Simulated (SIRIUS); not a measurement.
# YbAs (Fm-3m) in SIRIUS: equation of state, part 3 of 3

SIRIUS 7.12.0. Earlier steps stand in the parts before.

## Step 6: Equation of state, PBEsol, collinear spin, ferromagnetic start, 24.05 Å³/atom (volume scaled by 1.04)

sirius.json reads:

```json
{
  "control": {
    "processing_unit": "cpu",
    "std_evp_solver_name": "lapack",
    "gen_evp_solver_name": "lapack",
    "verbosity": 2,
    "print_forces": false,
    "ortho_rf": true,
    "use_second_variation": true,
    "rmt_max": 3.0,
    "num_bands_to_print": 24,
    "save_wf": true
  },
  "parameters": {
    "electronic_structure_method": "full_potential_lapwlo",
    "xc_functionals": ["XC_GGA_X_PBE_SOL", "XC_GGA_C_PBE_SOL"],
    "core_relativity": "dirac",
    "valence_relativity": "iora",
    "num_fv_states": 39,
    "smearing": "fermi_dirac",
    "smearing_width": 0.0018374661,
    "pw_cutoff": 20,
    "gk_cutoff": 3.51,
    "lmax_apw": 11,
    "lmax_rho": 8,
    "lmax_pot": 8,
    "num_mag_dims": 1,
    "auto_rmt": 0,
    "ngridk": [8, 8, 8],
    "shiftk": [0, 0, 0],
    "num_dft_iter": 80,
    "energy_tol": 1e-07,
    "density_tol": 1e-05,
    "use_symmetry": true
  },
  "settings": {"tol_ne": 1e-10},
  "iterative_solver": {"type": "exact"},
  "mixer": {"type": "anderson", "beta": 0.2, "max_history": 12},
  "unit_cell": {
    "lattice_vectors": [[0.0, 5.4546777186, 5.4546777186], [5.4546777186, 0.0, 5.4546777186], [5.4546777186, 5.4546777186, 0.0]],
    "atom_types": ["As", "Yb"],
    "atom_files": {"As": "As.json", "Yb": "Yb.json"},
    "atoms": {"As": [[0.5, 0.5, 0.5, 0.0, 0.0, 0.0]], "Yb": [[0.0, 0.0, 0.0, 0.0, 0.0, 1.0]]}
  }
}
```

As.json reads:

```json
{
  "name": "arsenic",
  "symbol": "As",
  "number": 33,
  "mass": 74.9216,
  "rmin": 1e-06,
  "rmt": 2.4,
  "nrmt": 800,
  "rinf": 15.07,
  "core": "1s2s2p",
  "valence": [
    {"basis": [{"enu": 0.01, "dme": 0, "n": 0, "auto": 0}, {"enu": 0.01, "dme": 1, "n": 0, "auto": 0}]},
    {"l": 0, "n": 1, "basis": [{"enu": -0.0114, "dme": 0, "n": 0, "auto": 0}]},
    {"l": 1, "n": 2, "basis": [{"enu": 0.11, "dme": 0, "n": 0, "auto": 0}]},
    {"l": 2, "n": 3, "basis": [{"enu": 0.11, "dme": 0, "n": 0, "auto": 0}]},
    {"l": 3, "n": 4, "basis": [{"enu": 0.11, "dme": 0, "n": 0, "auto": 0}]}
  ],
  "lo": [
    {
      "l": 0,
      "basis": [{"enu": -0.0114, "dme": 0, "n": 0, "auto": 0}, {"enu": -0.0114, "dme": 1, "n": 0, "auto": 0}]
    },
    {
      "l": 0,
      "basis": [{"enu": -0.0114, "dme": 1, "n": 0, "auto": 0}, {"enu": -0.0114, "dme": 2, "n": 0, "auto": 0}]
    },
    {
      "l": 0,
      "basis": [{"enu": -6.6408, "dme": 0, "n": 3, "auto": 1}, {"enu": -6.6408, "dme": 1, "n": 3, "auto": 1}]
    },
    {
      "l": 0,
      "basis": [{"enu": -0.0114, "dme": 0, "n": 0, "auto": 0}, {"enu": 2.0719, "dme": 0, "n": 0, "auto": 0}]
    },
    {"l": 1, "basis": [{"enu": 0.11, "dme": 0, "n": 0, "auto": 0}, {"enu": 0.11, "dme": 1, "n": 0, "auto": 0}]},
    {
      "l": 1,
      "basis": [{"enu": -4.5909, "dme": 0, "n": 3, "auto": 1}, {"enu": -4.5909, "dme": 1, "n": 3, "auto": 1}]
    },
    {
      "l": 1,
      "basis": [{"enu": -4.5909, "dme": 1, "n": 3, "auto": 1}, {"enu": 0.11, "dme": 0, "n": 0, "auto": 0}]
    },
    {"l": 1, "basis": [{"enu": 0.11, "dme": 0, "n": 0, "auto": 0}, {"enu": 3.3044, "dme": 0, "n": 0, "auto": 0}]},
    {"l": 2, "basis": [{"enu": 0.11, "dme": 0, "n": 0, "auto": 0}, {"enu": 0.11, "dme": 1, "n": 0, "auto": 0}]},
    {
      "l": 2,
      "basis": [{"enu": -1.1985, "dme": 0, "n": 3, "auto": 1}, {"enu": -1.1985, "dme": 1, "n": 3, "auto": 1}]
    },
    {
      "l": 2,
      "basis": [{"enu": -1.1985, "dme": 1, "n": 3, "auto": 1}, {"enu": 0.11, "dme": 0, "n": 0, "auto": 0}]
    },
    {"l": 2, "basis": [{"enu": 0.11, "dme": 0, "n": 0, "auto": 0}, {"enu": 3.7211, "dme": 0, "n": 0, "auto": 0}]},
    {"l": 3, "basis": [{"enu": 0.11, "dme": 0, "n": 0, "auto": 0}, {"enu": 0.11, "dme": 1, "n": 0, "auto": 0}]},
    {"l": 3, "basis": [{"enu": 0.11, "dme": 0, "n": 0, "auto": 0}, {"enu": 3.1308, "dme": 0, "n": 0, "auto": 0}]}
  ],
  "free_atom": [... radial grid and density of the free atom, the start of the SCF ...]
}
```

Yb.json reads:

```json
{
  "name": "ytterbium",
  "symbol": "Yb",
  "number": 70,
  "mass": 173.054,
  "rmin": 1e-06,
  "rmt": 2.65,
  "nrmt": 800,
  "rinf": 17.71,
  "core": "1s2s2p3s3p3d4s4p4d",
  "valence": [
    {"basis": [{"enu": 0.01, "dme": 0, "n": 0, "auto": 0}, {"enu": 0.01, "dme": 1, "n": 0, "auto": 0}]},
    {"l": 0, "n": 1, "basis": [{"enu": 0.11, "dme": 0, "n": 0, "auto": 0}]},
    {"l": 1, "n": 2, "basis": [{"enu": 0.11, "dme": 0, "n": 0, "auto": 0}]},
    {"l": 2, "n": 3, "basis": [{"enu": 0.11, "dme": 0, "n": 0, "auto": 0}]},
    {"l": 3, "n": 4, "basis": [{"enu": 0.11, "dme": 0, "n": 0, "auto": 0}]},
    {"l": 4, "n": 5, "basis": [{"enu": 0.11, "dme": 0, "n": 0, "auto": 0}]}
  ],
  "lo": [
    {"l": 0, "basis": [{"enu": 0.11, "dme": 0, "n": 0, "auto": 0}, {"enu": 0.11, "dme": 1, "n": 0, "auto": 0}]},
    {
      "l": 0,
      "basis": [{"enu": -1.7804, "dme": 0, "n": 5, "auto": 1}, {"enu": -1.7804, "dme": 1, "n": 5, "auto": 1}]
    },
    {
      "l": 0,
      "basis": [{"enu": -1.7804, "dme": 1, "n": 5, "auto": 1}, {"enu": 0.11, "dme": 0, "n": 0, "auto": 0}]
    },
    {"l": 0, "basis": [{"enu": 0.11, "dme": 0, "n": 0, "auto": 0}, {"enu": 2.3884, "dme": 0, "n": 0, "auto": 0}]},
    {"l": 1, "basis": [{"enu": 0.11, "dme": 0, "n": 0, "auto": 0}, {"enu": 0.11, "dme": 1, "n": 0, "auto": 0}]},
    {
      "l": 1,
      "basis": [{"enu": -0.7766, "dme": 0, "n": 5, "auto": 1}, {"enu": -0.7766, "dme": 1, "n": 5, "auto": 1}]
    },
    {
      "l": 1,
      "basis": [{"enu": -0.7766, "dme": 1, "n": 5, "auto": 1}, {"enu": 0.11, "dme": 0, "n": 0, "auto": 0}]
    },
    {"l": 1, "basis": [{"enu": 0.11, "dme": 0, "n": 0, "auto": 0}, {"enu": 2.7301, "dme": 0, "n": 0, "auto": 0}]},
    {"l": 2, "basis": [{"enu": 0.11, "dme": 0, "n": 0, "auto": 0}, {"enu": 0.11, "dme": 1, "n": 0, "auto": 0}]},
    {"l": 2, "basis": [{"enu": 0.11, "dme": 1, "n": 0, "auto": 0}, {"enu": 0.11, "dme": 2, "n": 0, "auto": 0}]},
    {"l": 2, "basis": [{"enu": 0.11, "dme": 0, "n": 0, "auto": 0}, {"enu": 2.3314, "dme": 0, "n": 0, "auto": 0}]},
    {"l": 3, "basis": [{"enu": 0.11, "dme": 0, "n": 0, "auto": 0}, {"enu": 0.11, "dme": 1, "n": 0, "auto": 0}]},
    {"l": 3, "basis": [{"enu": 0.11, "dme": 1, "n": 0, "auto": 0}, {"enu": 0.11, "dme": 2, "n": 0, "auto": 0}]},
    {"l": 3, "basis": [{"enu": 0.11, "dme": 0, "n": 0, "auto": 0}, {"enu": 2.5878, "dme": 0, "n": 0, "auto": 0}]},
    {"l": 4, "basis": [{"enu": 0.11, "dme": 0, "n": 0, "auto": 0}, {"enu": 0.11, "dme": 1, "n": 0, "auto": 0}]},
    {"l": 4, "basis": [{"enu": 0.11, "dme": 0, "n": 0, "auto": 0}, {"enu": 2.8441, "dme": 0, "n": 0, "auto": 0}]}
  ],
  "free_atom": [... radial grid and density of the free atom, the start of the SCF ...]
}
```

sirius_start.json reads:

```json
{
  "control": {
    "processing_unit": "cpu",
    "std_evp_solver_name": "lapack",
    "gen_evp_solver_name": "lapack",
    "verbosity": 1,
    "print_forces": false,
    "ortho_rf": true,
    "use_second_variation": true,
    "rmt_max": 3.0,
    "num_bands_to_print": 24,
    "save_wf": false
  },
  "parameters": {
    "electronic_structure_method": "full_potential_lapwlo",
    "xc_functionals": ["XC_LDA_X", "XC_LDA_C_PW"],
    "core_relativity": "dirac",
    "valence_relativity": "iora",
    "num_fv_states": 39,
    "smearing": "fermi_dirac",
    "smearing_width": 0.0055123983,
    "pw_cutoff": 20,
    "gk_cutoff": 2.81,
    "lmax_apw": 11,
    "lmax_rho": 8,
    "lmax_pot": 8,
    "num_mag_dims": 1,
    "auto_rmt": 0,
    "ngridk": [3, 3, 3],
    "shiftk": [0, 0, 0],
    "num_dft_iter": 30,
    "energy_tol": 0.01,
    "density_tol": 0.05,
    "use_symmetry": true
  },
  "settings": {"tol_ne": 1e-10},
  "iterative_solver": {"type": "exact"},
  "mixer": {"type": "anderson", "beta": 0.2, "max_history": 12},
  "unit_cell": {
    "lattice_vectors": [[0.0, 5.4546777186, 5.4546777186], [5.4546777186, 0.0, 5.4546777186], [5.4546777186, 5.4546777186, 0.0]],
    "atom_types": ["As", "Yb"],
    "atom_files": {"As": "As.json", "Yb": "Yb.json"},
    "atoms": {"As": [[0.5, 0.5, 0.5, 0.0, 0.0, 0.0]], "Yb": [[0.0, 0.0, 0.0, 0.0, 0.0, 1.0]]}
  }
}
```

Potentials or basis: all-electron FP-LAPW, apw+lo standard.

Run with:

```
$ OMP_NUM_THREADS=1 sirius.scf --input=sirius_start.json --output=start.json
$ OMP_NUM_THREADS=1 sirius.scf --input=sirius.json --output=output.json --task=1
```

What it wrote:

```text
[info] SIRIUS version : 7.12.0
[info] number of MPI ranks           : 1
[info] MPI grid                      : 1 1
[info] maximum number of OMP threads : 1
[fft] FFT context for density and potential
[fft] =====================================
[fft]   plane wave cutoff                     : 20
[fft]   grid size                             : 54 54 54   total : 157464
[fft]   grid limits                           : -26 27   -26 27   -26 27
[fft]   number of G-vectors within the cutoff : 43895
[fft]   number of G-shells                    : 1159
[fft] FFT context for coarse grid
[fft] =====================================
[fft]   plane wave cutoff                     : 7.02
[fft]   grid size                             : 20 20 20   total : 8000
[fft]   grid limits                           : -9 10   -9 10   -9 10
[fft]   number of G-vectors within the cutoff : 1917
[fft]   number of G-shells                    : 75
[unit cell] lattice vectors
[unit cell]   a1 :       0.0000000000      5.4546777186      5.4546777186
[unit cell]   a2 :       5.4546777186      0.0000000000      5.4546777186
[unit cell]   a3 :       5.4546777186      5.4546777186      0.0000000000
[unit cell] reciprocal lattice vectors
[unit cell]   b1 :      -0.5759446874      0.5759446874      0.5759446874
[unit cell]   b2 :       0.5759446874     -0.5759446874      0.5759446874
[... 435 lines left out ...]
[generate_core_charge_density] atom class : 1
[generate_core_charge_density]   n,l,k : 1 0 1  energy :       -2246.83263464
[... 83 lines left out ...]
[find] valence_eval_sum               :     -54.69372860
[find] core_eval_sum                  :   -9855.26090832
[find] kinetic energy                 :   17941.34450753
[find] enuc                           :  -20219.39832735
[find] <rho|V^{XC}>                   :    -490.07631882
[find] <rho|E^{XC}>                   :    -372.48143381
[find] <mag|B^{XC}>                   :      -0.00000000
[find] <rho|V^{H}>                    :  -27361.22282562
[find] smearing (-TS)                 :      -0.00116919
[find] SCF correction                 :       0.00001814
[find] Total energy                   :  -16331.14664830 (Ha),  -32662.29329659 (Ry)
[find] Free energy (E-TS)             :  -16331.14781749 (Ha),  -32662.29563497 (Ry)
[find] band gap (eV)                  :       0.00000000
[find] Efermi                         :       0.19925242
[find] iteration : 20, RMS (target) : 9.0742e-06 (1.0000e-05) , energy difference (target) : -4.3094e-08 (1.0000e-07)
[find] converged after 21 SCF iterations!
[find] Charges and magnetic moments
[find] --------------------------------------------------------------------------------
[find] atom      charge    core leakage                 moment                |moment|
[find] --------------------------------------------------------------------------------
[find]    0   31.581757    0.000000e+00  [  0.00000,   0.00000,   0.00000]    0.000001
[find]    1   68.091598    3.138335e-06  [  0.00000,   0.00000,  -0.00004]    0.000044
[find] total core leakage    : 3.13833540e-06
[find] interstitial charge   : 3.326639
[find] interstitial moment   : [  0.00000,   0.00000,  -0.00000], magnitude : 0.000002
[find] total charge          : 102.999993
[find] total moment          : [  0.00000,   0.00000,  -0.00005], magnitude : 0.000045
[find] Energy
[find] --------------------------------------------------------------------------------
[find] valence_eval_sum               :     -54.69372860
[find] core_eval_sum                  :   -9855.26090832
[find] kinetic energy                 :   17941.34450753
[find] enuc                           :  -20219.39832735
[find] <rho|V^{XC}>                   :    -490.07631882
[find] <rho|E^{XC}>                   :    -372.48143381
[find] <mag|B^{XC}>                   :      -0.00000000
[find] <rho|V^{H}>                    :  -27361.22282562
[find] smearing (-TS)                 :      -0.00116919
[find] SCF correction                 :       0.00001814
[find] Total energy                   :  -16331.14664830 (Ha),  -32662.29329659 (Ry)
[find] Free energy (E-TS)             :  -16331.14781749 (Ha),  -32662.29563497 (Ry)
[find] band gap (eV)                  :       0.00000000
[find] Efermi                         :       0.19925242
```

Run time: 4.4 min. Hardware: 1 thread of Arm Neoverse V2, shared host; peak memory 0.88 GiB.

Results:

```yaml
Free_energy: -444393.1711 eV
Band_gap_on_the_k_mesh: none (metal or under the smearing width)
Net_moment: 0.00 μB per cell
All_electrons_inside_the_program's_atomic_spheres: Yb 68.09; As 31.58 (radii As 2.4, Yb 2.65 bohr)
```

Caveat: spin-orbit coupling is left out, which moves the levels of the heavy elements; without U or exact exchange the f levels are misplaced, which can close gaps and shift moments and volumes.

## Step 7: Equation of state, PBEsol, collinear spin, ferromagnetic start, 24.51 Å³/atom (volume scaled by 1.06)

sirius.json: that of step 6 with these lines changed.

```diff
@@ -39,3 +39,3 @@
   "unit_cell": {
-    "lattice_vectors": [[0.0, 5.4546777186, 5.4546777186], [5.4546777186, 0.0, 5.4546777186], [5.4546777186, 5.4546777186, 0.0]],
+    "lattice_vectors": [[0.0, 5.4894218255, 5.4894218255], [5.4894218255, 0.0, 5.4894218255], [5.4894218255, 5.4894218255, 0.0]],
     "atom_types": ["As", "Yb"],
```

As.json is that of step 6.

Yb.json is that of step 6.

sirius_start.json: that of step 6 with these lines changed.

```diff
@@ -39,3 +39,3 @@
   "unit_cell": {
-    "lattice_vectors": [[0.0, 5.4546777186, 5.4546777186], [5.4546777186, 0.0, 5.4546777186], [5.4546777186, 5.4546777186, 0.0]],
+    "lattice_vectors": [[0.0, 5.4894218255, 5.4894218255], [5.4894218255, 0.0, 5.4894218255], [5.4894218255, 5.4894218255, 0.0]],
     "atom_types": ["As", "Yb"],
```

Run with:

```
$ OMP_NUM_THREADS=1 sirius.scf --input=sirius_start.json --output=start.json
$ OMP_NUM_THREADS=1 sirius.scf --input=sirius.json --output=output.json --task=1
```

Run time: 4.2 min. Hardware: 1 thread of Arm Neoverse V2, shared host; peak memory 0.88 GiB.

The run converged. Its results:

| Property | Result |
| --- | --- |
| Free energy | -444393.1536 eV |
| Band gap on the k mesh | none (metal or under the smearing width) |
| Net moment | 0.00 μB per cell |
| All electrons inside the program's atomic spheres | Yb 68.07; As 31.57 (radii As 2.4, Yb 2.65 bohr) |

Caveat: spin-orbit coupling is left out, which moves the levels of the heavy elements; without U or exact exchange the f levels are misplaced, which can close gaps and shift moments and volumes.

## Step 8: Equation of state, PBEsol, collinear spin, ferromagnetic start

Potentials or basis: all-electron FP-LAPW, apw+lo standard.

This step only gathers the single runs of the series.

Results:

```
Equilibrium volume                      : 23.10 Å³/atom
Bulk modulus                            : 65 GPa
Pressure derivative of the bulk modulus : 3.3 (rough: it moves with the points fitted)
```

Energy against volume, from the lowest point:
```csv
volume (Å³/atom),energy (meV/atom)
21.737,17.68
22.200,7.37
22.662,1.45
23.125,0.00
23.587,1.81
24.050,7.28
24.512,16.03
```

Caveat: spin-orbit coupling is left out, which moves the levels of the heavy elements; without U or exact exchange the f levels are misplaced, which can close gaps and shift moments and volumes. The state reached can hang on the start; a lower one may exist.
